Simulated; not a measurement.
CrAgO2:

```
Ag Cr O
1.0
     1.49250    0.86170    6.17000
    -1.49250    0.86170    6.17000
     0.00000   -1.72339    6.17000
Ag Cr O
1 1 2
Cartesian
  0.0000 0.0000 0.0000
  0.0000 0.0000 9.2550
  0.0000 0.0000 16.4387
  0.0000 0.0000 2.0713
```

Base run:

- Program: an electronic-structure code
- Functional: PBEsol
- Potentials or basis: all-electron LAPW, scalar-relativistic
- Cutoff: 403 eV
- Density cutoff: 1614 eV
- Basis error allowed: 0.001 eV/atom
- k mesh: 10 × 10 × 10
- Occupations: fermi-dirac, width 0.05 eV
- Spin: collinear spin, ferromagnetic start
- Starting moments: [0.0, 3.0, 0.0, 0.0] μB

Its results: band gap on the k mesh 0.51 eV, indirect (least direct gap 0.83 eV); pressure -3.4 GPa; net moment 3.00 μB per cell; site moments Ag +0.03; Cr +2.65; O +0.00 μB; largest force 0.669 eV/Å.

Problem. The run is repeated on the same cell with these changes: functional from PBEsol to LDA; basis error allowed from 0.001 eV/atom to 0.002 eV/atom. What comes out?

Solution. Band gap on the k mesh 0.34 eV, indirect (least direct gap 0.67 eV); pressure -9.6 GPa; net moment 3.00 μB per cell; site moments Ag +0.03; Cr +2.64; O +0.01 μB; largest force 0.764 eV/Å.

Caveats: a cell with one magnetic atom can't hold antiferromagnetic order, which such compounds often take.

Not every run made on this cell is shown here.

Wall times with 4 atoms in the input: PBEsol single point, 64 s on 4 threads of Arm Neoverse V2; LDA band structure, 69 s on 4 threads of Intel Xeon at 2.7 GHz. Launch command: `dft run input.yaml --threads 4 --pin off --max-ram 12288MiB --backend cpu --events-out ev --progress --plain --runs-dir out`. This isn't a like-for-like benchmark. The hosts were shared, and the program was a development build.
